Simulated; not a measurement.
# Ba2NaReO6 (database structure): how the settings move a single-point run

Question: which choices in the input matter for Ba2NaReO6 (database structure)?

Method: reference: DFT r2SCAN+U, plane waves, PAW, scalar-relativistic, no spin polarisation.

1 further run of the same task is left out (it didn't finish).

## 1. The structure to begin with

The structure is cubic, space group Fm-3m (No. 225). The conventional cell has a = 8.315 Å, b = 8.315 Å, c = 8.315 Å, α = 90.00°, β = 90.00°, γ = 90.00°. Na (site symmetry m-3m) has 6 O at 2.30 Å as nearest neighbours. Around Ba (site symmetry -43m) lie 12 O at 2.95 Å. Re (site symmetry m-3m) has 6 O at 1.86 Å as nearest neighbours. Around O (site symmetry 4mm) lie 1 Re at 1.86 Å and 1 Na at 2.30 Å.

As a file:

```cif
data_structure
_symmetry_space_group_name_H-M 'P 1'
_symmetry_Int_Tables_number 1
_cell_length_a 5.8799
_cell_length_b 5.8799
_cell_length_c 5.8799
_cell_angle_alpha 60.000
_cell_angle_beta 60.000
_cell_angle_gamma 60.000
_cell_volume 143.75
loop_
_atom_site_label
_atom_site_type_symbol
_atom_site_fract_x
_atom_site_fract_y
_atom_site_fract_z
_atom_site_occupancy
Na1 Na 0.50000 0.50000 0.50000 1
Ba1 Ba 0.25000 0.25000 0.25000 1
Ba2 Ba 0.75000 0.75000 0.75000 1
Re1 Re 0.00000 0.00000 0.00000 1
O1 O 0.77600 0.22400 0.22400 1
O2 O 0.22400 0.77600 0.22400 1
O3 O 0.22400 0.77600 0.77600 1
O4 O 0.77600 0.22400 0.77600 1
O5 O 0.22400 0.22400 0.77600 1
O6 O 0.77600 0.77600 0.22400 1
```

## 2. Baseline

input.yaml reads:

```yaml
crystal:
  lattice:
    - [0.0, 4.157725, 4.157725]
    - [4.157725, 0.0, 4.157725]
    - [4.157725, 4.157725, 0.0]
  atoms:
    - { symbol: Na, position: [0.5, 0.5, 0.5] }
    - { symbol: Ba, position: [0.25, 0.25, 0.25] }
    - { symbol: Ba, position: [0.75, 0.75, 0.75] }
    - { symbol: Re, position: [0.0, 0.0, 0.0] }
    - { symbol: O, position: [0.776, 0.224, 0.224] }
    - { symbol: O, position: [0.224, 0.776, 0.224] }
    - { symbol: O, position: [0.224, 0.776, 0.776] }
    - { symbol: O, position: [0.776, 0.224, 0.776] }
    - { symbol: O, position: [0.224, 0.224, 0.776] }
    - { symbol: O, position: [0.776, 0.776, 0.224] }
  symmetry: { tolerance: 0.0003 }
kpoints:
  mp_grid: { grid: [4, 4, 4], shift: [0, 0, 0] }
magnetization:
  spin_polarized: false
scf:
  occupations: { method: fermi_dirac }
hamiltonian:
  pseudopotentials: { kind: paw }
  xc: r2scan
  hubbard:
    projectors: all-electron-ortho-atomic
    sites: [{ species: Re, l: d, u_eff: 2.91 }]
basis:
  ecutwfc: 500
output:
  forces: true
  stress: true
  eigenvalues: true
```

Started as:

```sh
dft run input.yaml --threads 1 --pin off --max-ram 2560MiB --backend cpu --events-out ev --progress --plain --runs-dir out
```

Log, shortened:

```text
Warning: RAYON_NUM_THREADS=1 ignored (pool sized by the plan → 1); use --threads N
Na: projections on atomic orbitals take those of the free atom [He] 2s2 2p6 3s1, of charge +0.00 (hamiltonian.pseudopotentials.projection_atoms); the dataset's partial waves leave at most 1.8e-8 of an orbital's norm unspanned inside its sphere
Ba: projections on atomic orbitals take those of the free atom [Kr 4d10] 5s2 5p6 6s2, of charge +0.00 (hamiltonian.pseudopotentials.projection_atoms); the dataset's partial waves leave at most 9.7e-6 of an orbital's norm unspanned inside its sphere
Re: projections on atomic orbitals take those of the free atom [Kr 4d10 4f14] 5s2 5p6 5d5 6s2, of charge +0.00 (hamiltonian.pseudopotentials.projection_atoms); the dataset's partial waves leave at most 7.1e-5 of an orbital's norm unspanned inside its sphere
O: projections on atomic orbitals take those of the free atom [He] 2s2 2p4, of charge +0.00 (hamiltonian.pseudopotentials.projection_atoms); the dataset's partial waves leave at most 1.9e-8 of an orbital's norm unspanned inside its sphere
[...]
Pseudopotentials: kind: paw
Pseudopotential: Na, paw, valence charge 9, recommended cutoff 500 eV (meta_gga), Na.paw
Pseudopotential: Ba, paw, valence charge 10, recommended cutoff 500 eV (meta_gga), Ba.paw
Pseudopotential: Re, paw, valence charge 15, recommended cutoff 500 eV (meta_gga), Re.paw
[...]
Bands: 50, of which v1, the nominal top of the filled ones, is band 40 counted from 1 (39 counted from 0)
Symmetry: 48 space group operations
Space group: Fm-3m (ITA 225), of the structure as read, at distance tolerance 1.6e-3 Å
k-points: 8 of 64
[...]
SCF iter   1: F=—  HF=-27719.315209 eV  |F-HF|=—  |Δ(HF+E_count)|=         —  Δρ=7.79e-2  dr2=1.72e1  dr2_τ=9.09e-1  ethr=3.10e-3  ⟨swp⟩=10.5  Hψ=1933  notcnv=0
[...]
SCF iter  10: F=-27716.090747 eV  HF=-27716.090747 eV  |F-HF|=2.04e-10  |Δ(HF+E_count)|=   1.09e-8  Δρ=8.37e-7  dr2=1.44e-9  dr2_τ=1.93e-10  ethr=6.32e-11  ⟨swp⟩=1.2  Hψ=1260  notcnv=0
[...]
SCF converged after 10 iterations
Free energy (F): -27716.090747 eV
[...]
E sigma→0 (E₀):  -27716.090745 eV
Entropy (-TS):   -0.000004 eV (-0.000 meV/atom)
Fermi energy:    9.599262 eV
[...]
--- Forces (eV/Å), atoms counted from 1 ---
  atom   1  Na     0.00000000    -0.00000000     0.00000000
  atom   2  Ba    -0.00000000     0.00000000     0.00000000
  atom   3  Ba    -0.00000000    -0.00000000     0.00000000
  atom   4  Re     0.00000000     0.00000000     0.00000000
  atom   5  O      0.57035846    -0.00000000     0.00000000
  atom   6  O      0.00000000     0.57035846    -0.00000000
  atom   7  O     -0.57035846     0.00000000     0.00000000
  atom   8  O      0.00000000    -0.57035846    -0.00000000
[...]
--- Stress (GPa, compression-positive) ---
        1.169571      -0.000000      -0.000000
        0.000000       1.169571       0.000000
       -0.000000       0.000000       1.169571
  P = ⅓ Tr σ = 1.1696 GPa (11.696 kbar)
--- Band table (eV; the first three rows and the last of 8) ---
[...]
Occupation matrices written to <dir>
```

Run time: 8.3 s. Hardware: 1 thread of AMD EPYC 9R45 (Zen 5), shared host; peak memory 0.95 GiB.

## 3. Changed: occupations.method gaussian, occupations.width 0.025, ecutwfc 500 eV, accuracy high

Changes to input.yaml since step 2:

```diff
@@ -22,3 +22,3 @@
 scf:
-  occupations: { method: fermi_dirac }
+  occupations: { method: gaussian, width: 0.025 }
 hamiltonian:
@@ -30,3 +30,3 @@
 basis:
-  ecutwfc: 500
+  ecutwfc: "500 eV"
 output:
@@ -35 +35,2 @@
   eigenvalues: true
+accuracy: high
```

Started as:

```sh
dft run input.yaml --threads 1 --pin off --max-ram 2560MiB --backend cpu --events-out ev --progress --plain --runs-dir out
```

Log, shortened:

```text
Warning: RAYON_NUM_THREADS=1 ignored (pool sized by the plan → 1); use --threads N
Na: projections on atomic orbitals take those of the free atom [He] 2s2 2p6 3s1, of charge +0.00 (hamiltonian.pseudopotentials.projection_atoms); the dataset's partial waves leave at most 1.8e-8 of an orbital's norm unspanned inside its sphere
Ba: projections on atomic orbitals take those of the free atom [Kr 4d10] 5s2 5p6 6s2, of charge +0.00 (hamiltonian.pseudopotentials.projection_atoms); the dataset's partial waves leave at most 9.7e-6 of an orbital's norm unspanned inside its sphere
Re: projections on atomic orbitals take those of the free atom [Kr 4d10 4f14] 5s2 5p6 5d5 6s2, of charge +0.00 (hamiltonian.pseudopotentials.projection_atoms); the dataset's partial waves leave at most 7.1e-5 of an orbital's norm unspanned inside its sphere
[...]
SCF converged after 11 iterations
Free energy (F): -27716.090751 eV
[...]
E sigma→0 (E₀):  -27716.090751 eV
Fermi energy:    9.517466 eV
[...]
--- Forces (eV/Å), atoms counted from 1 ---
  atom   1  Na     0.00000000    -0.00000000    -0.00000000
  atom   2  Ba    -0.00000000     0.00000000     0.00000000
  atom   3  Ba    -0.00000000    -0.00000000     0.00000000
  atom   4  Re     0.00000000    -0.00000000     0.00000000
  atom   5  O      0.57026665    -0.00000000    -0.00000000
  atom   6  O     -0.00000000     0.57026665    -0.00000000
  atom   7  O     -0.57026665     0.00000000    -0.00000000
  atom   8  O     -0.00000000    -0.57026665     0.00000000
[...]
--- Stress (GPa, compression-positive) ---
        1.169525       0.000000      -0.000000
       -0.000000       1.169525       0.000000
       -0.000000      -0.000000       1.169525
  P = ⅓ Tr σ = 1.1695 GPa (11.695 kbar)
--- Band table (eV; the first three rows and the last of 8) ---
[...]
Occupation matrices written to <dir>
```

It took 10 s on 1 thread of AMD EPYC 9R45 (Zen 5), shared host; peak memory 1.5 GiB.

Changing the smearing and accuracy level leaves the energy as it was (0.0 meV/atom).

## 4. Changed: hubbard.sites [{species: Re, l: d, u_eff: 5.0}], hubbard.double_counting fll, ecutwfc 350 eV, projectors left out

Changes to input.yaml since step 2:

```diff
@@ -26,7 +26,5 @@
   xc: r2scan
-  hubbard:
-    projectors: all-electron-ortho-atomic
-    sites: [{ species: Re, l: d, u_eff: 2.91 }]
+  hubbard: { sites: [{ species: Re, l: d, u_eff: 5.0 }], double_counting: fll }
 basis:
-  ecutwfc: 500
+  ecutwfc: "350 eV"
 output:
@@ -35 +33,5 @@
   eigenvalues: true
+  write_density: true
+  write_potential: true
+  elf: true
+  volumetric_format: npy
```

Started as:

```sh
dft run input.yaml --threads 1 --pin off --max-ram 2560MiB --backend cpu --events-out ev --progress --plain --runs-dir out
```

Log, shortened:

```text
Warning: basis.ecutwfc = 350 eV is below the records' recommended 500 eV, and the density's cutoff is lower with it unless basis.ecutrho_ratio is high enough to keep the records' density cutoff: compare with a run at a higher cutoff
Warning: RAYON_NUM_THREADS=1 ignored (pool sized by the plan → 1); use --threads N
Na: projections on atomic orbitals take those of the free atom [He] 2s2 2p6 3s1, of charge +0.00 (hamiltonian.pseudopotentials.projection_atoms); the dataset's partial waves leave at most 1.8e-8 of an orbital's norm unspanned inside its sphere
Ba: projections on atomic orbitals take those of the free atom [Kr 4d10] 5s2 5p6 6s2, of charge +0.00 (hamiltonian.pseudopotentials.projection_atoms); the dataset's partial waves leave at most 9.7e-6 of an orbital's norm unspanned inside its sphere
[...]
SCF iter  10: F=-27713.014069 eV  HF=-27713.014069 eV  |F-HF|=2.54e-9  |Δ(HF+E_count)|=   1.64e-8  Δρ=1.36e-6  dr2=4.21e-9  dr2_τ=3.07e-10  ethr=8.28e-11  ⟨swp⟩=5.8  Hψ=2310  notcnv=0
[...]
SCF converged after 10 iterations
Free energy (F): -27713.014069 eV
[...]
E sigma→0 (E₀):  -27713.014066 eV
Entropy (-TS):   -0.000004 eV (-0.000 meV/atom)
Fermi energy:    9.615170 eV
[...]
--- Forces (eV/Å), atoms counted from 1 ---
  atom   1  Na     0.00000000    -0.00000000    -0.00000000
  atom   2  Ba     0.00000000    -0.00000000     0.00000000
  atom   3  Ba     0.00000000    -0.00000000     0.00000000
  atom   4  Re     0.00000000    -0.00000000    -0.00000000
  atom   5  O      0.52519093     0.00000000    -0.00000000
  atom   6  O      0.00000000     0.52519093     0.00000000
  atom   7  O     -0.52519093     0.00000000    -0.00000000
  atom   8  O     -0.00000000    -0.52519093     0.00000000
[...]
--- Stress (GPa, compression-positive) ---
        0.890388      -0.000000       0.000000
        0.000000       0.890388      -0.000000
       -0.000000      -0.000000       0.890388
  P = ⅓ Tr σ = 0.8904 GPa (8.904 kbar)
--- Band table (eV; the first three rows and the last of 8) ---
[...]
Occupation matrices written to <dir>
```

Run time: 6.1 s. Hardware: 1 thread of AMD EPYC 9R45 (Zen 5), shared host; peak memory 0.67 GiB.

Changing the Hubbard U and cutoff moves the energy by +307.7 meV/atom, and the largest force goes from 0.57 to 0.53 eV/Å. The U term adds an energy of its own, so the shift says nothing about which run is better. The log warns that the cutoff is under what these potentials recommend, so the shift holds truncation error.

## 5. Variant: occupations.method tetrahedron_uncorrected, xc rpbe

Changes to input.yaml since step 2:

```diff
@@ -22,6 +22,6 @@
 scf:
-  occupations: { method: fermi_dirac }
+  occupations: { method: tetrahedron_uncorrected }
 hamiltonian:
   pseudopotentials: { kind: paw }
-  xc: r2scan
+  xc: rpbe
   hubbard:
```

Started as:

```sh
dft run input.yaml --threads 1 --pin off --max-ram 2560MiB --backend cpu --events-out ev --progress --plain --runs-dir out
```

Log, shortened:

```text
Warning: RAYON_NUM_THREADS=1 ignored (pool sized by the plan → 1); use --threads N
Na: projections on atomic orbitals take those of the free atom [He] 2s2 2p6 3s1, of charge +0.00 (hamiltonian.pseudopotentials.projection_atoms); the dataset's partial waves leave at most 1.8e-8 of an orbital's norm unspanned inside its sphere
Ba: projections on atomic orbitals take those of the free atom [Kr 4d10] 5s2 5p6 6s2, of charge +0.00 (hamiltonian.pseudopotentials.projection_atoms); the dataset's partial waves leave at most 9.7e-6 of an orbital's norm unspanned inside its sphere
Re: projections on atomic orbitals take those of the free atom [Kr 4d10 4f14] 5s2 5p6 5d5 6s2, of charge +0.00 (hamiltonian.pseudopotentials.projection_atoms); the dataset's partial waves leave at most 7.1e-5 of an orbital's norm unspanned inside its sphere
[...]
SCF converged after 10 iterations
Free energy (F): -27707.958911 eV
[...]
E sigma→0 (E₀):  -27707.958911 eV
Fermi energy:    8.816087 eV
[...]
--- Forces (eV/Å), atoms counted from 1 ---
  atom   1  Na     0.00000000    -0.00000000    -0.00000000
  atom   2  Ba     0.00000000    -0.00000000    -0.00000000
  atom   3  Ba     0.00000000     0.00000000     0.00000000
  atom   4  Re     0.00000000    -0.00000000     0.00000000
  atom   5  O      1.07265263    -0.00000000     0.00000000
  atom   6  O      0.00000000     1.07265263    -0.00000000
  atom   7  O     -1.07265263    -0.00000000     0.00000000
  atom   8  O     -0.00000000    -1.07265263    -0.00000000
[...]
--- Stress (GPa, compression-positive) ---
        8.746414       0.000000      -0.000000
       -0.000000       8.746414       0.000000
       -0.000000      -0.000000       8.746414
  P = ⅓ Tr σ = 8.7464 GPa (87.464 kbar)
--- Band table (eV; the first three rows and the last of 8) ---
[...]
Occupation matrices written to <dir>
```

It took 5.3 s on 1 thread of AMD EPYC 9R45 (Zen 5), shared host; peak memory 0.56 GiB.

After a change of functional the difference of the totals has no physical meaning; the pressure goes from 1.2 to 8.7 GPa, the gap on the mesh goes from 2.46 to 2.23 eV and the largest force goes from 0.57 to 1.07 eV/Å. The smearing changed too. Cost: 5.3 s against 8.3 s.

## 6. Comparison

| run | ending | energy change | pressure (GPa) | gap (eV) | force (eV/Å) | cycles | time |
| --- | --- | --- | --- | --- | --- | --- | --- |
| reference | converged | 0 | 1.2 | 2.46 | 0.57 | 10 | 8.3 s |
| 1: occupations.method gaussian, occupations.width 0.025, ecutwfc 500 eV, accuracy high | converged | 0.0 meV/atom (σ→0) | 1.2 | 2.46 | 0.57 | 11 | 10 s |
| 2: hubbard.sites [{species: Re, l: d, u_eff: 5.0}], hubbard.double_counting fll, ecutwfc 350 eV, projectors left out | converged | +307.7 meV/atom (U changed: no physical gain or loss) | 0.9 | 2.48 | 0.53 | 10 | 6.1 s |
| 3: occupations.method tetrahedron_uncorrected, xc rpbe | converged | not comparable | 8.7 | 2.23 | 1.07 | 10 | 5.3 s |

Times don't compare one to one where runs were asked for different outputs or read a saved state (see the inputs); cycles may leave out searches for a lower state.

Residual by cycle in the longest SCF loop of each run; runs are numbered as in the table. The quantity is the density residual dr2, in eV.

| cycle | reference | run 1 | run 2 | run 3 |
| --- | --- | --- | --- | --- |
| 1 | 17.2 | 17.2 | 17.1 | 17.7 |
| 2 | 1.38 | 1.38 | 1.48 | 1.5 |
| 3 | 0.313 | 0.311 | 0.248 | 0.31 |
| 4 | 0.0536 | 0.0527 | 0.045 | 0.0726 |
| 5 | 0.00385 | 0.00372 | 0.00405 | 0.00707 |
| 6 | 0.00108 | 0.00104 | 0.00116 | 0.00205 |
| 7 | 1.0e-4 | 8.8e-5 | 1.5e-4 | 2.5e-4 |
| 8 | 6.7e-7 | 6.8e-7 | 8.2e-7 | 1.7e-5 |
| 9 | 5.1e-8 | 5.3e-8 | 6.6e-8 | 1.0e-6 |
| 10 | 1.4e-9 | 1.6e-9 | 4.2e-9 | 1.7e-8 |
| 11 | - | 5.7e-11 | - | - |

**Reading.** «occupations.method gaussian, occupations.width 0.025, ecutwfc 500 eV, accuracy high» leaves the energy as it was. Run 2 ran under the cutoff that the potentials recommend, as the log warns, so basis error is mixed into its values. A changed U is a change of model: its shifts are not errors of convergence. The gap of the reference lacks spin-orbit coupling, though the cell holds Ba and Re.

Caveats on the reference run: spin-orbit coupling, which can shrink the gap with elements this heavy, is left out.
